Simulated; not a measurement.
# VH2: substituted relatives, part 2 of 3

Aim: put other elements on the sites of VH2 (V → Ti), relax each crystal within the symmetry of the start, and see how size, gap and stability follow.

DFT r2SCAN, scalar-relativistic, plane waves, PAW. The steps go on from the part before.

### Step 5. Probe: one point at the start (TiH2)

input.yaml

```yaml
crystal:
  lattice:
    - [0.0, 2.1340888169, 2.1340888169]
    - [2.1340888169, 0.0, 2.1340888169]
    - [2.1340888169, 2.1340888169, 0.0]
  atoms:
    - { symbol: Ti, position: [0.0, 0.0, 0.0] }
    - { symbol: H, position: [0.25, 0.25, 0.25] }
    - { symbol: H, position: [0.75, 0.75, 0.75] }
basis:
  ecutwfc: 500
kpoints:
  mp_grid: { grid: [8, 8, 8] }
hamiltonian:
  xc: r2scan
scf:
  occupations: { method: gaussian, width: 0.1 }
output:
  forces: true
  stress: true
  eigenvalues: true
```

The run is started by

```
$ dft run input.yaml --threads 1 --pin off --max-ram 2560MiB --backend cpu --events-out ev --progress --plain --runs-dir out
```

Standard output, shortened:

```text
[...]
SCF converged after 6 iterations
Free energy (F): -2537.809588 eV
[...]
E sigma→0 (E₀):  -2537.805666 eV
Entropy (-TS):   -0.007843 eV (-2.614 meV/atom)
Fermi energy:    13.758924 eV
[...]
--- Forces (eV/Å), atoms counted from 1 ---
  atom   1  Ti    -0.00000000    -0.00000000     0.00000000
  atom   2  H      0.00000000     0.00000000    -0.00000000
  atom   3  H      0.00000000     0.00000000    -0.00000000
[...]
--- Stress (GPa, compression-positive) ---
       16.890464      -0.000000       0.000000
       -0.000000      16.890464      -0.000000
        0.000000      -0.000000      16.890464
  P = ⅓ Tr σ = 16.8905 GPa (168.905 kbar)
--- Band table (eV; the first three rows and the last of 29) ---
  k-point 0: bands = ["-45.8364", "-20.7815", "-20.7815", "-20.7815", "1.8972", "13.4316", "13.4316", "13.4316", "14.0160", "15.5208", "15.5208"]
[...]
```

Wall time 1.3 s (1 thread of Arm Neoverse V2, shared host); peak memory 0.32 GiB.

The probe gives pressure 16.9 GPa, largest force 0.00 eV/Å, gap on this mesh none (metal). With stress or forces this large, a rough relaxation on a coarse mesh goes ahead of the careful one.

### Step 6. Coarse relaxation (TiH2)

input.yaml: that of step 5 with these lines changed.

```diff
@@ -21 +21,6 @@
   eigenvalues: true
+relax:
+  adjacent_minimum: "off"
+  f_tol: 0.05
+  max_steps: 60
+  cell: { stress_tol: 0.5 }
```

The run is started by

```
$ dft run input.yaml --threads 1 --pin off --max-ram 2560MiB --backend cpu --events-out ev --progress --plain --runs-dir out
```

Standard output:

```text
Warning: RAYON_NUM_THREADS=1 ignored (pool sized by the plan → 1); use --threads N
[... 2 set-up lines as earlier in the session ...]
Pseudopotential: Ti, paw, valence charge 12, recommended cutoff 500 eV (meta_gga), Ti.paw
[... 7 set-up lines as earlier in the session ...]
Crystal: 3 atoms, lattice volume = 19.439 Å³
Basis set: ecut = 500 eV, 531 PW (Γ), exchange–correlation on 96×96×96 points (64 copies of the dense FFT grid, shifted against one another)
Bands: 11, of which v1, the nominal top of the filled ones, is band 7 counted from 1 (6 counted from 0)
[... 2 set-up lines as earlier in the session ...]
k-points: 29 of 512
Non-local potential: Ti, projectors of the file, l = 0: 3, l = 1: 2, l = 2: 3, l = 3: 1
[... 2 set-up lines as earlier in the session ...]
PAW frozen core: Ti, regenerated for the run's functional (the file was generated under x = pbe(κ = 0.804, μ = 0.2195149727645171), c = pbe(β = 0.06672455060314922))
PAW one-centre angular grid: Ti, 590 points (default); XC on 160 Gauss nodes
[... 1 set-up line as earlier in the session ...]
Initial density: superposition of atomic densities (neutral atoms: chi_scale 0, normalization atom), corrected by the library's trained network
[... 2 set-up lines as earlier in the session ...]
SCF iter   1: F=—  HF=-2537.770928 eV  |F-HF|=—  |Δ(HF+E_count)|=         —  Δρ=1.37e-2  dr2=2.68e-2  dr2_τ=2.98e-2  ethr=1.77e-3  ⟨swp⟩=4.3  Hψ=1720  notcnv=0
preconditioner: auto → none  [metal: Δε(μ)=0.093 eV  Ē_g=8.227 eV  σ=0.100 eV  W_gap=0.48  n_scr=8 (ndim 8)  ℏωp=20.6 eV  f_vac=0.000  D(μ)=1.39/eV (n_scr^D=14)  sad-step TF]
SCF iter   2: F=—  HF=-2537.808374 eV  |F-HF|=—  |Δ(HF+E_count)|=   3.74e-2  Δρ=5.79e-3  dr2=3.51e-3  dr2_τ=2.99e-4  ethr=1.91e-4  ⟨swp⟩=2.7  Hψ=830  notcnv=0
SCF iter   3: F=—  HF=-2537.809293 eV  |F-HF|=—  |Δ(HF+E_count)|=   9.19e-4  Δρ=1.65e-3  dr2=1.63e-4  dr2_τ=4.39e-5  ethr=2.50e-5  ⟨swp⟩=2.5  Hψ=479  notcnv=0
SCF iter   4: F=—  HF=-2537.809549 eV  |F-HF|=—  |Δ(HF+E_count)|=   2.56e-4  Δρ=5.94e-4  dr2=2.29e-5  dr2_τ=1.64e-6  ethr=1.16e-6  ⟨swp⟩=3.0  Hψ=499  notcnv=0
SCF iter   5: F=—  HF=-2537.809587 eV  |F-HF|=—  |Δ(HF+E_count)|=   3.80e-5  Δρ=7.54e-5  dr2=5.40e-7  dr2_τ=2.61e-8  ethr=1.64e-7  ⟨swp⟩=2.9  Hψ=535  notcnv=0
SCF iter   6: F=-2537.809588 eV  HF=-2537.809588 eV  |F-HF|=8.64e-10  |Δ(HF+E_count)|=   4.15e-7  Δρ=3.18e-6  dr2=1.31e-9  dr2_τ=8.81e-11  ethr=7.14e-10  ⟨swp⟩=5.7  Hψ=1490  notcnv=0
SCF 1 converged in 6 iterations: F = -2537.809588 eV  dr2 = 1.31e-9
relax step   1: F+E_penalty+E_count = -2537.80958769 eV  Δ(F+E_penalty+E_count) = +0.000e0 eV  max|allowed force component| = 3.012e-19 eV/Å  Δτ_max = 0.0000 Å  P = +16.890 GPa  Ω = 19.439 Å³  (6 SCF iters, dr2 threshold 1.00e-7 eV, accepted)
Crystal: 3 atoms, lattice volume = 21.748 Å³
Basis set: ecut = 500 eV, 537 PW (Γ), exchange–correlation on 96×96×96 points (64 copies of the dense FFT grid, shifted against one another)
Initial density: handed on by an earlier stage of this run
Initial wavefunctions: those handed on with the density
iter 1 solved again at ethr=3.91e-4 eV; its pass at ethr=3.10e-3 eV (dr2=5.48e-2 eV) is discarded
SCF iter   1: F=—  HF=-2537.738190 eV  |F-HF|=—  |Δ(HF+E_count)|=         —  Δρ=1.60e-2  dr2=5.51e-2  dr2_τ=1.03e-1  ethr=3.91e-4  ⟨swp⟩=1.0  Hψ=2201  notcnv=0
preconditioner: auto → none  [metal: Δε(μ)=0.062 eV  Ē_g=7.146 eV  σ=0.100 eV  W_gap=0.34  n_scr=8 (ndim 8)  ℏωp=19.5 eV  f_vac=0.000  D(μ)=1.89/eV (n_scr^D=14)]
SCF iter   2: F=—  HF=-2537.902004 eV  |F-HF|=—  |Δ(HF+E_count)|=   1.64e-1  Δρ=9.05e-3  dr2=1.39e-2  dr2_τ=1.56e-3  ethr=3.91e-4  ⟨swp⟩=2.1  Hψ=641  notcnv=0
SCF iter   3: F=—  HF=-2537.898092 eV  |F-HF|=—  |Δ(HF+E_count)|=   3.91e-3  Δρ=3.78e-3  dr2=2.10e-3  dr2_τ=8.93e-5  ethr=9.95e-5  ⟨swp⟩=3.0  Hψ=672  notcnv=0
SCF iter   4: F=—  HF=-2537.898208 eV  |F-HF|=—  |Δ(HF+E_count)|=   1.16e-4  Δρ=1.14e-3  dr2=1.82e-4  dr2_τ=5.74e-6  ethr=1.50e-5  ⟨swp⟩=3.0  Hψ=638  notcnv=0
SCF iter   5: F=—  HF=-2537.898159 eV  |F-HF|=—  |Δ(HF+E_count)|=   4.82e-5  Δρ=1.21e-4  dr2=1.95e-6  dr2_τ=1.56e-7  ethr=1.30e-6  ⟨swp⟩=2.9  Hψ=538  notcnv=0
SCF iter   6: F=-2537.898160 eV  HF=-2537.898160 eV  |F-HF|=1.51e-8  |Δ(HF+E_count)|=   6.78e-8  Δρ=7.22e-6  dr2=6.73e-9  dr2_τ=1.10e-9  ethr=2.14e-9  ⟨swp⟩=5.1  Hψ=1393  notcnv=0
SCF 2 converged in 6 iterations: F = -2537.898160 eV  dr2 = 6.73e-9
relax step   2: F+E_penalty+E_count = -2537.89815957 eV  Δ(F+E_penalty+E_count) = -8.857e-2 eV  max|allowed force component| = 6.746e-19 eV/Å  Δτ_max = 0.0000 Å  P = -2.625 GPa  Ω = 21.748 Å³  energy of the carried Pulay correction = -1.693e-3 eV  (6 SCF iters, dr2 threshold 3.00e-7 eV, accepted)
Crystal: 3 atoms, lattice volume = 21.406 Å³
iter 1 solved again at ethr=5.94e-6 eV; its pass at ethr=3.10e-3 eV (dr2=8.31e-4 eV) is discarded
SCF iter   1: F=—  HF=-2537.897620 eV  |F-HF|=—  |Δ(HF+E_count)|=         —  Δρ=2.06e-3  dr2=8.71e-4  dr2_τ=1.87e-3  ethr=5.94e-6  ⟨swp⟩=2.4  Hψ=2017  notcnv=0
preconditioner: auto → none  [metal: Δε(μ)=0.072 eV  Ē_g=7.506 eV  σ=0.100 eV  W_gap=0.39  n_scr=8 (ndim 8)  ℏωp=19.7 eV  f_vac=0.000  D(μ)=1.74/eV (n_scr^D=14)]
SCF iter   2: F=—  HF=-2537.901649 eV  |F-HF|=—  |Δ(HF+E_count)|=   4.03e-3  Δρ=1.04e-3  dr2=1.69e-4  dr2_τ=1.94e-5  ethr=5.94e-6  ⟨swp⟩=2.0  Hψ=533  notcnv=0
SCF iter   3: F=—  HF=-2537.901604 eV  |F-HF|=—  |Δ(HF+E_count)|=   4.48e-5  Δρ=4.47e-4  dr2=2.84e-5  dr2_τ=1.38e-6  ethr=1.21e-6  ⟨swp⟩=3.0  Hψ=530  notcnv=0
SCF iter   4: F=—  HF=-2537.901607 eV  |F-HF|=—  |Δ(HF+E_count)|=   2.32e-6  Δρ=8.66e-5  dr2=9.79e-7  dr2_τ=1.60e-8  ethr=2.03e-7  ⟨swp⟩=2.1  Hψ=432  notcnv=0
SCF iter   5: F=-2537.901606 eV  HF=-2537.901606 eV  |F-HF|=1.05e-9  |Δ(HF+E_count)|=   2.32e-7  Δρ=1.07e-5  dr2=2.22e-8  dr2_τ=1.46e-9  ethr=2.14e-9  ⟨swp⟩=5.1  Hψ=1383  notcnv=0
SCF 3 converged in 5 iterations: F = -2537.901606 eV  dr2 = 2.22e-8
relax step   3: F+E_penalty+E_count = -2537.90160632 eV  Δ(F+E_penalty+E_count) = -3.447e-3 eV  max|allowed force component| = 7.710e-19 eV/Å  Δτ_max = 0.0000 Å  P = -0.350 GPa  Ω = 21.406 Å³  energy of the carried Pulay correction = -1.454e-3 eV  (5 SCF iters, dr2 threshold 3.00e-7 eV, accepted)
Initial wavefunctions: pseudopotential atomic-orbital guess (no wavefunctions were taken with the density)
iter 1 solved again at ethr=1.18e-8 eV; its pass at ethr=3.10e-3 eV (dr2=1.65e-6 eV) is discarded
SCF iter   1: F=—  HF=-2537.903267 eV  |F-HF|=—  |Δ(HF+E_count)|=         —  Δρ=3.37e-4  dr2=1.77e-6  dr2_τ=1.49e-5  ethr=1.18e-8  ⟨swp⟩=2.4  Hψ=2518  notcnv=0
preconditioner: auto → none  [metal: Δε(μ)=0.071 eV  Ē_g=7.476 eV  σ=0.100 eV  W_gap=0.39  n_scr=8 (ndim 8)  ℏωp=19.7 eV  f_vac=0.000  D(μ)=1.75/eV (n_scr^D=14)]
SCF iter   2: F=—  HF=-2537.903333 eV  |F-HF|=—  |Δ(HF+E_count)|=   6.56e-5  Δρ=1.70e-4  dr2=5.15e-7  dr2_τ=1.36e-6  ethr=1.18e-8  ⟨swp⟩=3.0  Hψ=536  notcnv=0
SCF iter   3: F=—  HF=-2537.903357 eV  |F-HF|=—  |Δ(HF+E_count)|=   2.45e-5  Δρ=2.73e-5  dr2=1.64e-7  dr2_τ=9.15e-9  ethr=3.68e-9  ⟨swp⟩=3.0  Hψ=529  notcnv=0
SCF iter   4: F=-2537.903357 eV  HF=-2537.903357 eV  |F-HF|=1.27e-8  |Δ(HF+E_count)|=   2.79e-8  Δρ=5.88e-6  dr2=2.41e-9  dr2_τ=1.30e-9  ethr=2.14e-11  ⟨swp⟩=3.3  Hψ=1300  notcnv=0
SCF 4 converged in 4 iterations: F = -2537.903357 eV  dr2 = 2.41e-9
relax step   4: F+E_penalty+E_count = -2537.90335704 eV  Δ(F+E_penalty+E_count) = -1.751e-3 eV  max|allowed force component| = 8.674e-19 eV/Å  Δτ_max = 0.0000 Å  P = -0.308 GPa  Ω = 21.406 Å³  stress off target by 3.08e-1 GPa  SCF on the basis re-selected at this cell (its energy is not comparable with the rows above)  (4 SCF iters)
basis re-selected at this cell: Δ(F+E_penalty+E_count) = -1.751e-3 eV, ΔP = +0.043 GPa vs the last step (what re-selecting the basis moved, of the pressure what is left beyond the Pulay correction that the steps carried, after the strain that the cell walked since its last selection, with what the two solves' SCF thresholds leave and, on support functions, any second-order correction that the steps lacked; it is no measure of the basis error at this ecutwfc). This SCF's stress stands 3.08e-1 GPa from its target on what of the cell is left free (relax.cell.stress_tol is 5.00e-1 GPa) and its largest allowed force component is 8.67e-19 eV/Å (relax.f_tol is 5.00e-2 eV/Å): within both
SCF converged after 4 iterations
Free energy (F): -2537.903357 eV
Harris-Foulkes:  -2537.903357 eV  (|F-HF|=1.27e-8)
Internal energy: -2537.894607 eV  (E = F + TS)
E sigma→0 (E₀):  -2537.898982 eV
Entropy (-TS):   -0.008750 eV (-2.917 meV/atom)
Fermi energy:    12.324434 eV
--- Per-component energies (eV) ---
  E_band       = -185.674999
  E_kinetic    = 303.424680
  E_local      = -873.483601  (includes V_loc(G=0)·N_el)
  E_nonlocal   = 10.013907
  E_hartree    = 353.345481
  E_xc         = -113.102700
  E_vxc        = -161.068038  (∫ρ·V_xc dr)
  E_paw        = -1057.938418  (= ΣΔE_a)
  E_vpaw       = -181.657997  (= ΣTr[D̂ρ^β])
  E_aug_tail   = -0.000962  (compensation charges beyond the density's cutoff)
  E_vtau       = 10.405784  (kinetic-family band-sum trace: ∫τ·v_τ [+ j·A + Jᵃ·Aᵃ] dr)
  E_ewald      = -1159.899537
  E_core_change = -0.253457  (= ΣΔE_core)
  E_smearing   = -0.008750  (= −TS)
  E_closure    = -0.000000  (closes the sum)
  Σ components = -2537.903357   (vs F -2537.903357, Δ=0.00e0)
--- Forces (eV/Å), atoms counted from 1 ---
  atom   1  Ti    -0.00000000     0.00000000    -0.00000000
  atom   2  H      0.00000000     0.00000000    -0.00000000
  atom   3  H     -0.00000000    -0.00000000     0.00000000
  max |Σ_I F_I| component: 1.08e-19 eV/Å
--- Stress (GPa, compression-positive) ---
       -0.307941       0.000000       0.000000
        0.000000      -0.307941      -0.000000
        0.000000      -0.000000      -0.307941
  P = ⅓ Tr σ = -0.3079 GPa (-3.079 kbar)
--- Band table (eV; the first three rows and the last of 29) ---
  k-point 0: bands = ["-47.4358", "-22.4431", "-22.4431", "-22.4431", "0.9711", "12.0350", "12.0350", "12.0350", "12.4691", "13.8600", "13.8600"]
  k-point 1: bands = ["-47.4267", "-22.5074", "-22.4509", "-22.4509", "1.3715", "9.9258", "12.1870", "12.1870", "13.7754", "13.7754", "14.8346"]
  k-point 2: bands = ["-47.4048", "-22.6597", "-22.4695", "-22.4695", "2.4416", "8.1424", "12.3611", "12.3611", "13.8528", "13.8528", "16.9925"]
  k-point 28: bands = ["-47.3532", "-22.7218", "-22.7218", "-22.5869", "6.1241", "6.1241", "10.0280", "13.3088", "14.8571", "16.4207", "16.4207"]
--- Relaxed structure (3 steps of the walk, 3 accepted, 1 SCFs on fresh bases) ---
  F+E_penalty+E_count = -2537.90335704 eV   max|allowed force component| = 8.674e-19 eV/Å   (the final SCF, on the basis selected at the relaxed cell)
  cell:  # Å, volume = 21.4059 Å³
    - [-4.585834829606031e-34, 2.203778089316123, 2.203778089316123]
    - [2.203778089316123, -7.897826650988165e-34, 2.203778089316123]
    - [2.203778089316123, 2.203778089316123, -1.1464587074015077e-33]
  atoms:
    - { symbol: Ti, position: [-2.9454253537455353e-34, 5.577527117302332e-34, 2.8951785195732615e-34] }
    - { symbol: H, position: [0.24999999999999997, 0.24999999999999997, 0.24999999999999997] }
    - { symbol: H, position: [0.7499999999999999, 0.7499999999999999, 0.7499999999999999] }
```

It took 4.8 s on 1 thread of Arm Neoverse V2, shared host; peak memory 0.33 GiB.

The steps of the relaxation:

| step | energy from step 1 (eV/cell) | largest force component (eV/Å) | pressure (GPa) | volume (Å³) |
| --- | --- | --- | --- | --- |
| 1 | 0.0000 | 0.0000 | 16.89 | 19.44 |
| 2 | -0.0886 | 0.0000 | -2.63 | 21.75 |
| 3 | -0.0920 | 0.0000 | -0.35 | 21.41 |
| 4 | -0.0938 | 0.0000 | -0.31 | 21.41 |

Step 1 is the start. Step 4 repeats the geometry before it on a plane-wave basis chosen anew for that cell, so its energy need not be comparable with the rows above.

Lengths and angles in the start's conventional setting:

|  | before | after | change |
| --- | --- | --- | --- |
| a (Å) | 4.268 | 4.408 | +3.3 % |
| b (Å) | 4.268 | 4.408 | +3.3 % |
| c (Å) | 4.268 | 4.408 | +3.3 % |
| volume (Å³/atom) | 6.48 | 7.14 | +10.1 % |
| shortest distance (Å) | 1.848 | 1.909 | +3.3 % |
| space group (0.01 Å) | Fm-3m | Fm-3m | same |

Forces and stress were held to the start's 48 operations: a distortion of lower symmetry was not tested.

(Continued in part 3 of 3.)
